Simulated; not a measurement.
Runs of the program on SiO2. Symmetry: P3_221, No. 154, trigonal system. The conventional cell has a = 4.917 Å, b = 4.917 Å, c = 5.432 Å, α = 90.00°, β = 90.00°, γ = 120.00°. Si (site symmetry 2) has 4 O at 1.61 to 1.62 Å as nearest neighbours. Around O (site symmetry 1) lie 2 Si at 1.61 to 1.62 Å. The cell comes from a database or a generator and needn't be the stable form of this composition.

```tsv
task	level	cell	k mesh	target pressure (GPa)	points for each segment of the path	gap on the mesh (eV)	pressure (GPa)	relaxed volume (Å³/atom)	largest force (eV/Å)
relaxation of cell and atoms	PBE	relaxed to 5 GPa	5 × 5 × 4	5	-	6.02	5.0	-	-
relaxation of cell and atoms	revPBE	relaxed	6 × 6 × 5	-	-	5.73	0.0	13.88	-
band structure	BLYP	as given	6 × 6 × 5	-	10	6.01	(a)	-	0.27
band structure	PBEsol	as given	6 × 6 × 5	-	10	5.83	2.6	-	0.18
relaxation of cell and atoms	LDA	relaxed	6 × 6 × 5	-	-	(b)	0.0	12.24	-
```

Alike in all rows: potentials or basis built-in PAW; no spin polarisation; cutoff (eV) 420; smearing fermi-dirac 0.05 eV.

Question: Estimate the missing entries.

Answer: (a) 7.0; (b) 5.82.

Caveats: the PAW data sets come from PBE, with cores solved anew for the run's functional, which leaves a small shift of forces and pressure (some runs); odd divisions of the mesh miss points on the zone boundary, where band edges often lie, so the gap on the mesh can be too wide (some runs); the plane-wave basis is chosen anew once the cell has moved, so the energies of steps on either side of that aren't comparable (some runs).

A k mesh can miss the band edges.

Wall time of the runs with 9 atoms in the input: BLYP band structure, 12 s; PBE cell relaxation, 16 s; PBEsol band structure, 20 s; revPBE cell relaxation, 33 s; LDA cell relaxation, 36 s. They ran on 4 threads of Arm Neoverse N1 or Arm Neoverse V2. The times give a sense of scale, and aren't a controlled comparison. The hosts were shared with other jobs. The program was a development build.
